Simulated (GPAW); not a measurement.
Write an ASE script for GPAW 26.7.0 that does the following.

```yaml
Task: relaxation of cell and atoms
Functional: PBEsol
Potentials_or_basis: PAW data sets generated in the run's folder for this functional
Cutoff: 600 eV
Basis: pw
k_mesh: 6 × 6 × 4
Occupations: fermi-dirac, width 0.05 eV
Spin: no spin polarisation
Maxiter: 150
Optimizer: BFGS
Fmax: 0.02 eV/Å
Max_steps: 60
Convergence: density=1e-05 forces=0.0001
```

The system is PtS2.

```
Pt S
1.0
     3.54320    0.00000    0.00000
    -1.77160    3.06850    0.00000
     0.00000    0.00000    5.03880
Pt S
1 2
Direct
  0.00000 0.00000 0.00000
  0.66667 0.33333 0.77300
  0.33333 0.66667 0.22700
```

One way to write it, as run:

run.py

```python
from ase import Atoms
from ase.filters import FrechetCellFilter
from ase.io import write
from ase.optimize import BFGS
from gpaw import GPAW, PW, setup_paths

setup_paths.insert(0, '.')

atoms = Atoms(['Pt', 'S', 'S'],
              cell=[[3.5432, 0.0, 0.0],
                    [-1.7716, 3.0685012107, 0.0],
                    [0.0, 0.0, 5.0388]],
              scaled_positions=[[0.0, 0.0, 0.0],
                                [0.6666666667, 0.3333333333, 0.773],
                                [0.3333333333, 0.6666666667, 0.227]],
              pbc=True)

calc = GPAW(mode=PW(600),
            xc='PBEsol',
            kpts={'size': (6, 6, 4), 'gamma': True},
            occupations={'name': 'fermi-dirac', 'width': 0.05},
            nbands=26,
            convergence={'density': 1e-05, 'forces': 0.0001},
            maxiter=150,
            txt='gpaw.txt')
atoms.calc = calc
opt = BFGS(FrechetCellFilter(atoms), trajectory='relax.traj', logfile='-')
done = opt.run(fmax=0.02, steps=60)
calc.write('gs.gpw')
write('result.traj', atoms)
print('Converged:', done)
print('Cell:', atoms.cell.cellpar().round(4))
print('Volume:', round(atoms.get_volume(), 4))
print(atoms.get_scaled_positions().round(5))
```

Potentials or basis: PAW data sets generated in the run's folder for this functional, pw.

Launch:

```console
$ gpaw-setup -f PBEsol Pt S
$ OMP_NUM_THREADS=1 python run.py
```

Results of the run:

- Relaxed volume: 17.66 Å³/atom
- Relaxed cell: a = 3.569 Å, b = 3.569 Å, c = 4.801 Å, α = 90.00°, β = 90.00°, γ = 120.00°
- Space group after relaxing (to 0.05 Å): P-3m1 (No. 164)
- Energy gained by relaxing: 24.3 meV/atom
- Ionic steps: 15
- Pressure after relaxing: 0.0 GPa
- Largest force after relaxing: 0.013 eV/Å
- Band gap on the k mesh: 0.26 eV, indirect (least direct gap 1.10 eV)

Caveat: the real-space grid changes only in steps as the cell moves; spin-orbit coupling is left out, which moves the levels of the heavy elements.

Run time: 4 min on 1 thread of Intel(R) Xeon(R) 6975P-C (Granite Rapids), with other jobs on the host, peak memory 0.29 GiB.
